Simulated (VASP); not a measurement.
# GaP (P6_3mc) in VASP: a series of runs

The runs below take GaP through band structure, with revTPSS, MS2, LDA.

All numbers are computed with VASP 6.6.1; they aren't measurements. Logs are shortened: lines on timing, memory, paths and dates and some standing lists are left out, and cuts for length are marked.

## (1) The structure

The structure is hexagonal, space group P6_3mc (No. 186). Conventional cell: a = 3.842 Å, b = 3.842 Å, c = 6.333 Å, α = 90.00°, β = 90.00°, γ = 120.00°. Around Ga (site symmetry 3m) lie 4 P at 2.36 to 2.37 Å. P (site symmetry 3m) has 4 Ga at 2.36 to 2.37 Å as nearest neighbours.

Measurements of this composition are mostly on another form, of space group No. 216.

## (2) Band structure, revTPSS

File INCAR:

```
SYSTEM = GaP
PREC = Accurate ; ENCUT = 520
EDIFF = 1E-6 ; ISMEAR = -1
SIGMA = 0.05 ; LREAL = .False.
LASPH = .True. ; NELM = 80
ALGO = Normal ; ISIF = 2
LWAVE = .False. ; LCHARG = .False.
METAGGA = RTPSS ; LMIXTAU = .True.
```

File KPOINTS:

```
regular mesh
0
Gamma
  8 8 4
  0 0 0
```

File POSCAR:

```
GaP
1.0
    3.8417188846      0.0000000000      0.0000000000
   -1.9208594423      3.3270261483      0.0000000000
    0.0000000000      0.0000000000      6.3329327300
Ga P
2 2
Direct
    0.3333333333      0.6666666667      0.0000544900
    0.6666666667      0.3333333333      0.5000544900
    0.3333333333      0.6666666667      0.3739455100
    0.6666666667      0.3333333333      0.8739455100
```

File KPOINTS_OPT:

```
path GMKGALHA,LM,KH
20
line-mode
reciprocal
 0.0000000000  0.0000000000  0.0000000000  G
 0.5000000000  0.0000000000  0.0000000000  M

 0.5000000000  0.0000000000  0.0000000000  M
 0.3333333333  0.3333333333  0.0000000000  K

 0.3333333333  0.3333333333  0.0000000000  K
 0.0000000000  0.0000000000  0.0000000000  G

 0.0000000000  0.0000000000  0.0000000000  G
 0.0000000000  0.0000000000  0.5000000000  A

 0.0000000000  0.0000000000  0.5000000000  A
 0.5000000000  0.0000000000  0.5000000000  L

 0.5000000000  0.0000000000  0.5000000000  L
 0.3333333333  0.3333333333  0.5000000000  H

 0.3333333333  0.3333333333  0.5000000000  H
 0.0000000000  0.0000000000  0.5000000000  A

 0.5000000000  0.0000000000  0.5000000000  L
 0.5000000000  0.0000000000  0.0000000000  M

 0.3333333333  0.3333333333  0.0000000000  K
 0.3333333333  0.3333333333  0.5000000000  H
```

Potentials or basis: VASP PAW PBE potentials, release 64 (Ga_d, P).

Started as:

```bash
$ cat potpaw_PBE.64/Ga_d/POTCAR potpaw_PBE.64/P/POTCAR > POTCAR
$ mpirun -np 1 vasp_std > vasp.out
```

OUTCAR:

```text
SYSTEM = GaP
   PREC = Accurate
   ENCUT = 520
   EDIFF = 1E-6
   ISMEAR = -1
   LREAL = .False.
   LASPH = .True.
   NELM = 80
   ISIF = 2
   METAGGA = RTPSS

 ion  position               nearest neighbor table
   1  0.333  0.667  0.000-   4 2.36   4 2.36   4 2.36   3 2.37
   2  0.667  0.333  0.500-   3 2.36   3 2.36   3 2.36   4 2.37
   3  0.333  0.667  0.374-   2 2.36   2 2.36   2 2.36   1 2.37
   4  0.667  0.333  0.874-   1 2.36   1 2.36   1 2.36   2 2.37

  LATTYP: Found a hexagonal cell.
 ALAT       =     3.8417188846
 C/A-ratio  =     1.6484633364

  Lattice vectors:

 A1 = (   3.8417188846,   0.0000000000,   0.0000000000)
 A2 = (  -1.9208594423,   3.3270261483,   0.0000000000)
 A3 = (   0.0000000000,   0.0000000000,   6.3329327300)

Analysis of symmetry for initial positions (statically):
=====================================================================
 Subroutine PRICEL returns:
 Original cell was already a primitive cell.

 Routine SETGRP: Setting up the symmetry group for a
 hexagonal supercell.

 Subroutine GETGRP returns: Found 12 space group operations
 (whereof  6 operations were pure point group operations)
 out of a pool of 24 trial point group operations.

The static configuration has the point symmetry C_3v.
 The point group associated with its full space group is C_6v.

Analysis of symmetry for dynamics (positions and initial velocities):
=====================================================================
 Subroutine PRICEL returns:
 Original cell was already a primitive cell.

 Routine SETGRP: Setting up the symmetry group for a
 hexagonal supercell.

 Subroutine GETGRP returns: Found 12 space group operations
 (whereof  6 operations were pure point group operations)
 out of a pool of 24 trial point group operations.

The dynamic configuration has the point symmetry C_3v.
 The point group associated with its full space group is C_6v.

 Subroutine INISYM returns: Found 12 space group operations
 (whereof  6 operations are pure point group operations),
 and found     1 'primitive' translations

----------------------------------------------------------------------------------------

                                     Primitive cell

  volume of cell :      80.9444

  direct lattice vectors                    reciprocal lattice vectors
     3.841718885  0.000000000  0.000000000     0.260300150  0.150284361  0.000000000
    -1.920859442  3.327026148  0.000000000     0.000000000  0.300568723  0.000000000
     0.000000000  0.000000000  6.332932730     0.000000000  0.000000000  0.157904725

  length of vectors
     3.841718885  3.841718885  6.332932730     0.300568723  0.300568723  0.157904725

  position of ions in fractional coordinates (direct lattice)
     0.333333333  0.666666667  0.000054490
     0.666666667  0.333333333  0.500054490
     0.333333333  0.666666667  0.373945510
     0.666666667  0.333333333  0.873945510

  ion indices of the primitive-cell ions
   primitive index   ion index
                 1           1
                 2           2
                 3           3
                 4           4

----------------------------------------------------------------------------------------

 KPOINTS: regular mesh

Automatic generation of k-mesh.
 Grid dimensions read from file:
 generate k-points for:    8    8    4

 Generating k-lattice:

  Cartesian coordinates                     Fractional coordinates (reciprocal lattice)
     0.032537519  0.018785545  0.000000000     0.125000000 -0.000000000  0.000000000
     0.000000000  0.037571090  0.000000000     0.000000000  0.125000000  0.000000000
     0.000000000  0.000000000  0.039476181     0.000000000  0.000000000  0.250000000

  Length of vectors
     0.037571090  0.037571090  0.039476181

  Shift w.r.t. Gamma in fractional coordinates (k-lattice)
     0.000000000  0.000000000  0.000000000

 Subroutine IBZKPT returns following result:
 ===========================================

 Found     30 irreducible k-points:

 Following reciprocal coordinates:
            Coordinates               Weight
  0.000000  0.000000  0.000000      1.000000
  0.125000  0.000000  0.000000      6.000000
  0.250000  0.000000  0.000000      6.000000
  0.375000  0.000000  0.000000      6.000000
  0.500000  0.000000  0.000000      3.000000
  0.125000  0.125000  0.000000      6.000000
[... 16 lines left out ...]
  0.250000  0.000000  0.500000      6.000000
  0.375000  0.000000  0.500000      6.000000
 [... further k-points ...]
   k-points           NKPTS =     30   k-points in BZ     NKDIM =     30   number of bands    NBANDS=     22
   number of dos      NEDOS =    301   number of ions     NIONS =      4
   total plane-waves  NPLWV =  43200
   dimension x,y,z NGX =    30 NGY =   30 NGZ =   48
   dimension x,y,z NGXF=    60 NGYF=   60 NGZF=   96
   ions per type =               2   2
   NGX,Y,Z   is equivalent  to a cutoff of  12.98, 12.98, 12.60 a.u.
   NGXF,Y,Z  is equivalent  to a cutoff of  25.96, 25.96, 25.20 a.u.
 SYSTEM =  GaP
   PREC   = accura    normal or accurate (medium, high low for compatibility)
   ISTART =      0    job   : 0-new  1-cont  2-samecut
   ICHARG =      2    charge: 1-file 2-atom 10-const
   ISPIN  =      1    spin polarized calculation?
   LNONCOLLINEAR =      F non collinear calculations
   LSORBIT =      F    spin-orbit coupling
   LASPH  =      T    aspherical Exc in radial PAW
   ENCUT  =  520.0 eV  38.22 Ry    6.18 a.u.   7.14  7.14 11.78*2*pi/ulx,y,z
   NELM   =     80;   NELMIN=  2; NELMDL= -5     # of ELM steps
   EDIFF  = 0.1E-05   stopping-criterion for ELM
   LREAL  =      F    real-space projection
   EDIFFG = 0.1E-04   stopping-criterion for IOM
   NSW    =      0    number of steps for IOM
   IBRION =     -1    ionic relax: 0-MD 1-quasi-New 2-CG
   NFREE  =      0    steps in history (QN), initial steepest desc. (CG)
   ISIF   =      2    stress and relaxation
   ISYM   =      2    0-nonsym 1-usesym 2-fastsym
   POTIM  = 0.5000    time-step for ionic-motion
   TEBEG  =    0.0;   TEEND  =   0.0 temperature during run
   PSTRESS=    0.0 pullay stress
   NELECT =      36.0000    total number of electrons
   NUPDOWN=      -1.0000    fix difference up-down
   EMIN   =  10.00;   EMAX   =-10.00  energy-range for DOS
   EFERMI =   0.00;   METHOD = LEGACY
   ISMEAR =    -1;   SIGMA  =   0.05  broadening in eV -4-tet -1-fermi 0-gaus
   EFERMI_NEDOS =   21; number of points for ismear=-14 and -15
   IALGO  =     38    algorithm
   IMIX   =      4    mixing-type and parameters
     AMIX     =   0.40;   BMIX     =  1.00
     AMIX_MAG =   1.60;   BMIX_MAG =  1.00
  volume/ion in A,a.u.               =      20.24       136.56
  Fermi-wavevector in a.u.,A,eV,Ry     =   1.249626  2.361451 21.246389  1.561566
  Thomas-Fermi vector in A             =   2.383658
   LORBIT       =      0    0 simple, 1 ext, 2 COOP (PROOUT), +10 PAW based schemes
   METAGGA = RTPSS    functional components
   LHFCALC =     F    Hartree Fock is set to
   AEXX    =    0.0000 exact exchange contribution
   IVDW    =     0    specifies the selected vdW correction
   LEPSILON=     F    determine dielectric tensor
   LRPA    =     F    only Hartree local field effects (RPA)
 non-spin polarized calculation
  energy-cutoff  :      520.00
  volume of cell :       80.94
 maximum number of plane-waves:      2200
 NGX is ok and might be reduce to    30
   NGX = 15   NGY = 15   NGZ = 23

 number of electron      35.9999989 magnetization

 Free energy of the ion-electron system (eV)
  ---------------------------------------------------
  ext. energy  EPLUGINS =         0.00000000
  ---------------------------------------------------
  free energy    TOTEN  =        -8.81290923 eV

  energy without entropy =       -8.81290922  energy(sigma->0) =       -8.81290922

 E-fermi :   5.4116     XC(G=0): -10.3216

 val. band max:        4.6975049527   @ k =   0.0000   0.0000   0.0000
 cond. band min:       6.1375756427   @ k =   0.0000   0.0000   0.0000
 fundamental gap:      1.4400706901
 Fermi energy:         5.4116199369

 k-point     1 :       0.0000    0.0000    0.0000
  band No.  band energies     occupation
      1     -10.0847      2.00000
      2      -9.9922      2.00000
      3      -9.9881      2.00000
      4      -9.9881      2.00000
      5      -9.9727      2.00000
      6      -9.9727      2.00000
[... 14 lines left out ...]
     21       8.4415      0.00000
     22       8.4415      0.00000

 k-point     2 :       0.1250    0.0000    0.0000
  band No.  band energies     occupation
      1     -10.0893      2.00000
      2     -10.0054      2.00000
      3      -9.9870      2.00000
      4      -9.9831      2.00000
      5      -9.9667      2.00000
      6      -9.9663      2.00000
[... 14 lines left out ...]
     21       8.4080      0.00000
     22       8.8266      0.00000

 k-point     3 :       0.2500    0.0000    0.0000
  band No.  band energies     occupation
      1     -10.1013      2.00000
      2     -10.0418      2.00000
      3      -9.9769      2.00000
      4      -9.9729      2.00000
      5      -9.9516      2.00000
      6      -9.9511      2.00000
[... 14 lines left out ...]
     21       9.0646      0.00000
     22       9.3958      0.00000
[... 476 lines left out ...]
 k-point    23 :       0.2500    0.0000    0.5000
  band No.  band energies     occupation
      1     -10.0718      2.00000
      2     -10.0718      2.00000
      3      -9.9645      2.00000
      4      -9.9645      2.00000
      5      -9.9620      2.00000
      6      -9.9620      2.00000
[... 14 lines left out ...]
     21       9.1922      0.00000
     22       9.1922      0.00000

 k-point    24 :       0.3750    0.0000    0.5000
  band No.  band energies     occupation
      1     -10.0923      2.00000
      2     -10.0923      2.00000
      3      -9.9571      2.00000
      4      -9.9571      2.00000
      5      -9.9507      2.00000
      6      -9.9507      2.00000
[... 14 lines left out ...]
     21       8.2082      0.00000
     22       8.2082      0.00000

 [... further k-points ...]

------------------------ aborting loop because EDIFF is reached ----------------------------------------

  FORCE on cell =-STRESS in cart. coord.  units (eV):
  Direction    XX          YY          ZZ          XY          YZ          ZX
  --------------------------------------------------------------------------------------
  -------------------------------------------------------------------------------------
  Total        0.1146711      0.1146711      0.0601741      0.0000000     -0.0000000      0.0000000
  in kB        2.2697502      2.2697502      1.1910602      0.0000000     -0.0000000      0.0000000
  external PRESSURE =       1.9101869 kB  Pullay stress =       0.0000000 kB

 VOLUME and BASIS-vectors are now :
 -----------------------------------------------------------------------------
  energy-cutoff  :      520.00
  volume of cell :       80.94
      direct lattice vectors                 reciprocal lattice vectors
     3.841718885  0.000000000  0.000000000     0.260300150  0.150284361  0.000000000
    -1.920859442  3.327026148  0.000000000     0.000000000  0.300568723  0.000000000
     0.000000000  0.000000000  6.332932730     0.000000000  0.000000000  0.157904725

 POSITION                                       TOTAL-FORCE (eV/Angst)
 -----------------------------------------------------------------------------------
     -0.00000      2.21802      0.00035         0.000000     -0.000000     -0.003454
      1.92086      1.10901      3.16681        -0.000000      0.000000     -0.003454
     -0.00000      2.21802      2.36817        -0.000000     -0.000000      0.003454
      1.92086      1.10901      5.53464         0.000000      0.000000      0.003454
 -----------------------------------------------------------------------------------
    total drift:                                0.000001      0.000003     -0.015718

  FREE ENERGIE OF THE ION-ELECTRON SYSTEM (eV)
  ---------------------------------------------------
  free  energy   TOTEN  =        -8.8129092331 eV

  energy  without entropy=       -8.8129092159  energy(sigma->0) =       -8.81290922
```

Run time: 8.1 min. Hardware: 1 thread of AMD EPYC 9R45 (Zen 5), shared host; peak memory 0.2 GiB.

What came out:

- Free energy: -8.8129 eV
- Pressure: 0.2 GPa
- Largest force: 0.003 eV/Å
- Band gap on the k mesh: 1.44 eV, direct
- Band gap along the path: 1.44 eV, direct

Forces on the atoms (eV/Å):
```
Ga   0.000  0.000 -0.003
Ga   0.000  0.000 -0.003
P    0.000  0.000  0.003
P    0.000  0.000  0.003
```

Levels at the corners of the path, in eV from the valence-band top:
| point | band 14 | band 15 | band 16 | band 17 | band 18 | band 19 | band 20 | band 21 | band 22 |
| --- | --- | --- | --- | --- | --- | --- | --- | --- | --- |
| Γ | -1.26 | -1.26 | -0.19 | 0.00 | 0.00 | 1.44 | 2.01 | 3.74 | 3.74 |
| M | -5.73 | -4.29 | -2.80 | -2.54 | -1.22 | 1.51 | 2.98 | 3.78 | 4.71 |
| M | -5.73 | -4.29 | -2.80 | -2.54 | -1.22 | 1.51 | 2.98 | 3.78 | 4.71 |
| K | -6.16 | -4.80 | -3.20 | -3.20 | -2.94 | 2.14 | 5.14 | 5.14 | 6.81 |
| K | -6.16 | -4.80 | -3.20 | -3.20 | -2.94 | 2.14 | 5.14 | 5.14 | 6.81 |
| Γ | -1.26 | -1.26 | -0.19 | 0.00 | 0.00 | 1.44 | 2.01 | 3.74 | 3.74 |
| Γ | -1.26 | -1.26 | -0.19 | 0.00 | 0.00 | 1.44 | 2.01 | 3.74 | 3.74 |
| A | -4.07 | -0.71 | -0.71 | -0.71 | -0.71 | 2.24 | 2.24 | 4.51 | 4.51 |
| A | -4.07 | -0.71 | -0.71 | -0.71 | -0.71 | 2.24 | 2.24 | 4.51 | 4.51 |
| L | -6.79 | -2.22 | -2.22 | -2.14 | -2.14 | 1.71 | 1.71 | 3.05 | 3.05 |
| L | -6.79 | -2.22 | -2.22 | -2.14 | -2.14 | 1.71 | 1.71 | 3.05 | 3.05 |
| H | -6.75 | -4.06 | -4.06 | -1.77 | -1.77 | 2.53 | 2.53 | 4.79 | 4.79 |
| H | -6.75 | -4.06 | -4.06 | -1.77 | -1.77 | 2.53 | 2.53 | 4.79 | 4.79 |
| A | -4.07 | -0.71 | -0.71 | -0.71 | -0.71 | 2.24 | 2.24 | 4.51 | 4.51 |
| L | -6.79 | -2.22 | -2.22 | -2.14 | -2.14 | 1.71 | 1.71 | 3.05 | 3.05 |
| M | -5.73 | -4.29 | -2.80 | -2.54 | -1.22 | 1.51 | 2.98 | 3.78 | 4.71 |
| K | -6.16 | -4.80 | -3.20 | -3.20 | -2.94 | 2.14 | 5.14 | 5.14 | 6.81 |
| H | -6.75 | -4.06 | -4.06 | -1.77 | -1.77 | 2.53 | 2.53 | 4.79 | 4.79 |

Caveat: the PAW data sets were made with another functional, which shifts forces and pressure a little.

(Part 1 of 2 ends here.)
